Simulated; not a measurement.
The calculation used DFT PBE, scalar-relativistic, plane waves, PAW. Settings: cutoff 420 eV, Γ-centred meshes spaced at most about 0.3 Å⁻¹ (2π included), Gaussian smearing. No spin polarisation.

These are static total energies at zero pressure.

Two relaxed structures of BeI₂:

A.

```cif
data_structure
_symmetry_space_group_name_H-M 'I4_1/amd:1'
_symmetry_Int_Tables_number 141
_cell_length_a 8.4872
_cell_length_b 8.4872
_cell_length_c 9.2226
_cell_angle_alpha 90.000
_cell_angle_beta 90.000
_cell_angle_gamma 90.000
_cell_volume 664.33
loop_
_atom_site_label
_atom_site_type_symbol
_atom_site_symmetry_multiplicity
_atom_site_Wyckoff_symbol
_atom_site_fract_x
_atom_site_fract_y
_atom_site_fract_z
_atom_site_occupancy
Be1 Be 4 a 0.00000 0.00000 0.00000 1
I1 I 8 e 0.00000 0.00000 0.23577 1
```

B.

```cif
data_structure
_symmetry_space_group_name_H-M 'Ibam'
_symmetry_Int_Tables_number 72
_cell_length_a 6.8268
_cell_length_b 12.5230
_cell_length_c 6.1301
_cell_angle_alpha 90.000
_cell_angle_beta 90.000
_cell_angle_gamma 90.000
_cell_volume 524.08
loop_
_atom_site_label
_atom_site_type_symbol
_atom_site_symmetry_multiplicity
_atom_site_Wyckoff_symbol
_atom_site_fract_x
_atom_site_fract_y
_atom_site_fract_z
_atom_site_occupancy
Be1 Be 4 a 0.00000 0.00000 0.25000 1
I1 I 8 j 0.30514 0.60625 0.00000 1
```

Problem. Which would you expect to be lower, and how large is the difference?

Solution. B is lower, by 268 meV/atom. A has space group I4_1/amd (No. 141), 55.4 Å³/atom and a gap of 4.24 eV on its mesh; B has space group Ibam (No. 72), 43.7 Å³/atom and a gap of 4.20 eV. Counting I atoms around Be (those within 1.25 times the shortest such distance or 1.15 times the sum of covalent radii, 1.27 where that leaves under three), A has Be 2 and B has Be 4. In A, around Be lie 2 I at 2.17 Å; around I lies 1 Be at 2.17 Å. In B, around Be lie 4 I at 2.43 Å and 2 Be at 3.07 Å; around I lie 2 Be at 2.43 Å. Origin: A, invented; B, reached from a Materials Project cell.

No dispersion correction is applied, so the spacing and binding between layers, chains or molecules are poorly described (I4_1/amd, Ibam), and this can change margins and order among such cells. Spin–orbit coupling, which can matter for I, is left out. Kohn–Sham gaps at this level usually fall short of measured ones. The missing spin–orbit coupling can work the other way here. Cells relaxed within their symmetry can be saddle points.
